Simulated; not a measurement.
## Mo2N: the effect of target pressure

Mo2N:

```
Mo N
1.0
    -2.10000    2.10000    4.00000
     2.10000   -2.10000    4.00000
     2.10000    2.10000   -4.00000
Mo N
4 2
Cartesian
  0.0000 0.0000 5.9360
  2.1000 0.0000 3.9360
  2.1000 0.0000 0.0640
  0.0000 0.0000 2.0640
  0.0000 2.1000 2.0000
  0.0000 0.0000 0.0000
```

Alike in all runs:

| Property | Result |
| --- | --- |
| Program | unnamed code |
| Task | relaxation of cell and atoms |
| Functional | r2SCAN |
| Potentials or basis | built-in PAW |
| Cutoff | 500 eV (not typed: the program's choice for these potentials) |
| k mesh | 9 × 9 × 9 |
| Occupations | fermi-dirac, width 0.05 eV |
| Spin | no spin polarisation |

Each run relaxes the cell or the atoms first.

```tsv
target pressure	relaxed volume (Å³/atom)
0 GPa	11.96
2 GPa	11.88
5 GPa	11.77
10 GPa	11.61
20 GPa	11.30
30 GPa	?
```

What does the run with target pressure 30 GPa give?

Relaxed volume 11.04 Å³/atom.

Worked out: In Murnaghan's law V^(-B') rises as a straight line in P. The other rows fit best with B' = 4.1, V0 = 11.96 Å³/atom and B0 = 315 GPa, which gives 11.03 Å³/atom at 30 GPa, against the run's 11.04.

Caveats: the plane-wave basis is chosen anew once the cell has moved, so the energies of steps on either side of that aren't comparable; the PAW data sets come from PBE, with cores solved anew for the run's functional, which leaves a small shift of forces and pressure.

Runs at the PBE level aren't shown here.

Cost: 6 timed runs behind this (r2SCAN cell relaxation; inputs of 6 atoms) took 89 s to 1.9 min of wall time each (median 98 s), on 2 threads of Arm Neoverse V1. Launch command: `dft run input.yaml --threads 2 --pin off --max-ram 5632MiB --backend cpu --events-out ev --progress --plain --runs-dir out`. The hosts were shared, so the times are rough. The program was a development build.
